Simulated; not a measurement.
## From CaO to MgO

These are results of an electronic-structure code, DFT PBE, scalar-relativistic, plane waves, PAW, not measurements. Settings: cutoff 420 eV, Γ-centred meshes spaced at most about 0.3 Å⁻¹ (2π included), Gaussian smearing. No spin polarisation.

The zero of energy is the elements' standard structures at the same level (O₂ as a molecule); no fitted shifts are applied.

CaO in the rock salt type (Fm-3m (No. 225); COD) has a = 4.831 Å, 14.10 Å³/atom, shortest distance 2.42 Å (Ca–O), formation energy -2.947 eV/atom, a gap of 3.66 eV on its mesh:

```cif
data_structure
_symmetry_space_group_name_H-M 'P 1'
_symmetry_Int_Tables_number 1
_cell_length_a 3.4162
_cell_length_b 3.4162
_cell_length_c 3.4162
_cell_angle_alpha 60.000
_cell_angle_beta 60.000
_cell_angle_gamma 60.000
_cell_volume 28.19
loop_
_atom_site_label
_atom_site_type_symbol
_atom_site_fract_x
_atom_site_fract_y
_atom_site_fract_z
_atom_site_occupancy
Ca1 Ca 0.00000 0.00000 0.00000 1
O1 O 0.50000 0.50000 0.50000 1
```

Q: The element Mg takes the place of Ca, and the cell is relaxed in the same type. What changes?

A: MgO (Materials Project, matches COD) has a = 4.253 Å, 9.62 Å³/atom, shortest distance 2.13 Å (Mg–O), formation energy -2.685 eV/atom, a gap of 4.46 eV on its mesh. The volume per atom changes by -31.8 % and the formation energy by +0.262 eV/atom (from unrounded values). The gap widens by 0.80 eV. The covalent radius goes from 1.76 Å (Ca) to 1.41 Å (Mg), a change of -0.35 Å, and the nearest contact of that site goes from 2.42 Å (Ca–O) to 2.13 Å (Mg–O); the electronegativity goes from 1.00 to 1.31.

```
Mg O
1.0
     0.00000    2.12668    2.12668
     2.12668    0.00000    2.12668
     2.12668    2.12668    0.00000
Mg O
1 1
Direct
  0.00000 0.00000 0.00000
  0.50000 0.50000 0.50000
```

Kohn–Sham gaps at this level usually fall short of measured ones. A negative formation energy doesn't yet make a cell stable against other compositions.
